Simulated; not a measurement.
A run of the program is set up as follows.

input.yaml

```yaml
crystal:
  lattice:
    - [3.9, 0.0, 0.0]
    - [0.0, 3.9, 0.0]
    - [0.0, 0.0, 3.9]
  atoms:
    - { symbol: Pt, position: [0.5, 0.5, 0.0] }
    - { symbol: Pt, position: [0.5, 0.0, 0.5] }
    - { symbol: Pt, position: [0.0, 0.5, 0.5] }
    - { symbol: Mn, position: [0.0, 0.0, 0.0], spin: 1.0 }
hamiltonian:
  xc: pbe
  pseudopotentials: { kind: paw }
magnetization:
  spin_polarized: true
  initial_magnetization: 1.0
  spin_locking: { lock_magnetization: hard }
kpoints:
  mp_grid: { grid: [6, 6, 6] }
scf:
  occupations: { method: fermi_dirac, width: 0.05 }
  lower_state_search: "off"
output:
  forces: true
  stress: true
  eigenvalues: true
```

Potentials or basis: built-in PAW.

Launch:

```console
$ dft run input.yaml --threads 2 --pin off --max-ram 5632MiB --backend cpu --events-out ev --progress --plain --runs-dir out
```

**Question.** Estimate the pressure.

**Answer.** -1.4 GPa.

Caveat: the total moment is fixed, so each spin has its own Fermi level; the thresholds are loose for stress. The run has no spin-orbit coupling, so splittings on Pt are missing.

Run time: the PBE single point behind this (4 atoms in its input) took 4.6 s of wall time on 2 threads of Arm Neoverse V2, with a peak memory of 0.37 GiB. The host was shared with other jobs. The program was a development build.
